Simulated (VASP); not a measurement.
RbCl:

```
Rb Cl
1.0
     3.93597    0.00000    0.00000
     0.00000    3.93597    0.00000
     0.00000    0.00000    3.93597
Rb Cl
1 1
Direct
  0.00000 0.00000 0.00000
  0.50000 0.50000 0.50000
```

Measurements of this composition are mostly on another form, of space group No. 225.

Base run:

* Program: VASP 6.6.1
* Functional: BLYP
* Potentials or basis: VASP PAW PBE potentials, release 64 (Rb_sv, Cl)
* Cutoff: 520 eV
* k mesh: 7 × 7 × 7
* Occupations: fermi-dirac, width 0.05 eV
* Spin: no spin polarisation

Its results: band gap on the k mesh 5.05 eV, indirect (least direct gap 5.12 eV).

**Question.** After a change of settings the same cell gave: band gap on the k mesh 4.97 eV, indirect (least direct gap 5.04 eV). Which change was it?
A. functional from BLYP to revPBE
B. functional from BLYP to AM05
C. functional from BLYP to SCAN; further incar settings from ALGO = Fast; EDIFF = 1e-06; NBANDS = 15 to ALGO = Normal; EDIFF = 1e-06; NBANDS = 15
D. functional from BLYP to LDA; potentials or basis from VASP PAW PBE potentials, release 64 (Rb_sv, Cl) to VASP PAW LDA potentials, release 64 (Rb_sv, Cl)

**Answer.** B.

Runs at the PBE level aren't shown here.

Time and hardware: 10 timed runs behind this (inputs of 2 atoms) took 37 s to 2.1 min of wall time each (median 39 s), on one MPI rank of Intel Xeon 6975P-C (Granite Rapids). Among them: LDA band structure, 37 s; revPBE band structure, 39 s; BLYP band structure, 46 s; SCAN band structure, 2.1 min. This isn't a like-for-like benchmark. The hosts were shared with other jobs.
